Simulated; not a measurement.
## NiO2 (R-3m) under several functionals

Plane-wave DFT with scalar-relativistic PAW potentials. The same structure was relaxed (cell and atoms, symmetry kept) in separate runs at each level, and needn't be the element's or compound's ground state; U_eff on d shells: Ni 6.2 eV. No spin polarisation.

```tsv
level	cutoff (eV)	k mesh	V (Å³/atom)	a (Å)	c (Å)	gap (eV)	B0 (GPa)
LDA	420	12×12×12	10.352	2.758	14.147	0.91	–
PBE+D3(BJ)	420	12×12×12	10.979	2.811	14.444	1.00	32
PBE+U+D3(BJ)	420	12×12×12	11.000	2.804	14.536	1.39	32
PBE	420	12×12×12	12.704	2.821	16.590	1.17	–
```

Question: Where does r2SCAN (500 eV, k mesh 12×12×12) fall?

Answer: V (Å³/atom) 11.344, a (Å) 2.774, c (Å) 15.322, gap (eV) 1.62, B0 (GPa) 11. Its volume is between those of PBE+U+D3(BJ) and PBE. The usual order of volumes, LDA < PBE, holds here (10.352, 12.704 Å³/atom). As a rule LDA overbinds; PBE's gradient term for exchange weakens bonds. Adding D3 to PBE changes the volume by -13.6 %; the term is attractive, so it pulls cells in, most where layers or molecules are weakly bound. r2SCAN lies 10.7 % under PBE in volume. B0 goes from 31.9 to 11.0 GPa as the volume grows by 3.3 %; on one curve with B' = 18.4 the volume alone, B ∝ V^(−B'), would give 17.5 GPa, and the rest of the difference is the functional's own stiffness. Each gap belongs to its own cell, so it mixes the functional's effect with that of the volume; gaps are the least found on the k mesh or on a band path.

Timing: 23 of the runs behind this (inputs of 3 atoms) took 9.1 s to 2.9 min of wall time each (median 74 s), on 1 to 2 threads of various Intel Xeon processors (where recorded). Of these: PBE+D3(BJ) cell relaxation, 9.1 s on 2 threads; PBE cell relaxation, 2.9 min on one thread. This isn't a like-for-like benchmark. Some hosts were shared, and the program was a development build.
